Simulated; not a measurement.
**How settings move the results for TaC**

```
CELL_PARAMETERS angstrom
0.00000 2.22700 2.22700
2.22700 0.00000 2.22700
2.22700 2.22700 0.00000
ATOMIC_POSITIONS crystal
Ta 0.00000 0.00000 0.00000
C 0.50000 0.50000 0.50000
```

Atoms are numbered in the order listed.

Conventional cell: a = 4.454 Å, b = 4.454 Å, c = 4.454 Å, α = 90.00°, β = 90.00°, γ = 90.00°. Around Ta (atom 1) lie 6 C at 2.23 Å. C (atom 2) has 6 Ta at 2.23 Å as nearest neighbours.

The cell is COD entry 9008731, as deposited and not checked against the literature; nothing was relaxed.

Spin polarisation is left out, and whether a magnetic state lies lower isn't shown here.

No spin–orbit coupling, which matters for the heavy atoms here.

The calculation used DFT, PBE, PAW with the program's default frozen-core files, scalar-relativistic.

Settings: a Γ-centred 13×13×13 k mesh, Fermi–Dirac smearing of 0.08 eV, cutoff 420 eV, no spin polarisation. One setting is then changed at a time.

P includes the program's estimate of the Pulay (finite-basis) term, listed apart; without it the pressure would be far more sensitive to the cutoff.

```json
{"PAW cutoff (eV)": "420 (base)", "free energy less the base's (meV/atom)": "0.0", "P (GPa)": "4.84", "Pulay term in P (GPa)": "0.31"}
{"PAW cutoff (eV)": "200", "free energy less the base's (meV/atom)": "1256", "P (GPa)": "4.51", "Pulay term in P (GPa)": "74.40"}
{"PAW cutoff (eV)": "300", "free energy less the base's (meV/atom)": "74.9", "P (GPa)": "5.36", "Pulay term in P (GPa)": "6.15"}
{"PAW cutoff (eV)": "500", "free energy less the base's (meV/atom)": "-1.6", "P (GPa)": "4.81", "Pulay term in P (GPa)": "0.01"}
{"PAW cutoff (eV)": "600", "free energy less the base's (meV/atom)": "-1.8", "P (GPa)": "4.81", "Pulay term in P (GPa)": "0.02"}
{"PAW cutoff (eV)": "800", "free energy less the base's (meV/atom)": "-2.1", "P (GPa)": "4.80", "Pulay term in P (GPa)": "0.00"}
```

Run times: 6 timed runs behind this (inputs of 2 atoms) needed 1.8 to 27 s of wall time each (median 2.9 s), on one thread of AMD EPYC 7R43 (Zen 3), where recorded. Launch command of the longest: `dft run input.yaml --threads 1 --pin off --max-ram 2048MiB --backend cpu --events-out ev --progress --plain --runs-dir out`. Some hosts were shared, and the program was a development build.
